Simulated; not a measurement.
Working through a convergence test of the plane-wave cutoff of IrW, space group P-6m2

Program: the DFT code, driven from Python.

Notebook, run cell by cell (the value of a cell's last expression is shown):

```python
import dft
import pandas as pd

irw = (
    dft.Lattice.of([2.80608, 0.0, 0.0], [-1.40304, 2.430136, 0.0], [0.0, 0.0, 4.483946])
    .atom("Ir", [0.0, 0.0, 0.5])
    .atom("W", [2 / 3, 1 / 3, 0.0])
)

irw.resolved().sites[-1]
```

    Site(symbol='W', position=(0.6666666666666666, 0.3333333333333333, 0.0), moment=None, axis=None, held=None, saved=None)

```python
setup = irw.calculation()
setup = setup.occupations(dft.OccupationsMethod.FERMI_DIRAC)
setup = setup.functional("pbesol").kpoints(14, 14, 8)
```

```python
rows = []
for value in [250, 350, 450, 550]:
    rep = setup.basis(value).run(threads=1).report
    rows.append((value, rep["free_energy_ev"] / len(rep["lattice"]["sites"]), rep["n_iterations"], rep["n_pw"]))
```

    DeckWarning: basis.ecutwfc = 250 eV is below the records' recommended 420 eV, and the density's cutoff is lower with it unless basis.ecutrho_ratio is high enough to keep the records' density cutoff: compare with a run at a higher cutoff
    DeckWarning: basis.ecutwfc = 350 eV is below the records' recommended 420 eV, and the density's cutoff is lower with it unless basis.ecutrho_ratio is high enough to keep the records' density cutoff: compare with a run at a higher cutoff

```python
table = pd.DataFrame(rows, columns=["cutoff (eV)", "F/atom (eV)", "iterations", "plane waves"])
table.round(5)
```

       cutoff (eV)  F/atom (eV)  iterations  plane waves
    0          250 -11026.94060           6          287
    1          350 -11027.96639           6          463
    2          450 -11027.97312           6          663
    3          550 -11027.97408           6          905

```python
# differences from the last row
for row in rows[:-1]:
    shift = 1000 * (row[1] - rows[-1][1])
    print(f"{row[0]}: {shift:+.2f} meV/atom" + ("  (within 5 meV)" if abs(shift) < 5 else ""))
```

    250: +1033.48 meV/atom
    350: +7.69 meV/atom
    450: +0.96 meV/atom  (within 5 meV)

From 450 eV on it stays within 5 meV an atom of the value at 550 eV; the first row (250 eV) is off by 1033.5 meV and the last but one by 0.96 meV. The energy falls steadily, as expected when plane waves are added. The last run costs about 2.2 times the first.

What to keep in mind:
- Spin is left out of this run.
- Spin-orbit coupling, which matters for elements this heavy, is left out.
- The structure comes from a database of computed cells and needn't be a stable or known phase.
- Warnings are shown shortened and without file and line.
- Shifts are counted from the last row, which is itself no proven limit.
- Finished in 20 s on 1 thread of Arm Neoverse V1, with other jobs on the host, peak memory 0.52 GiB.
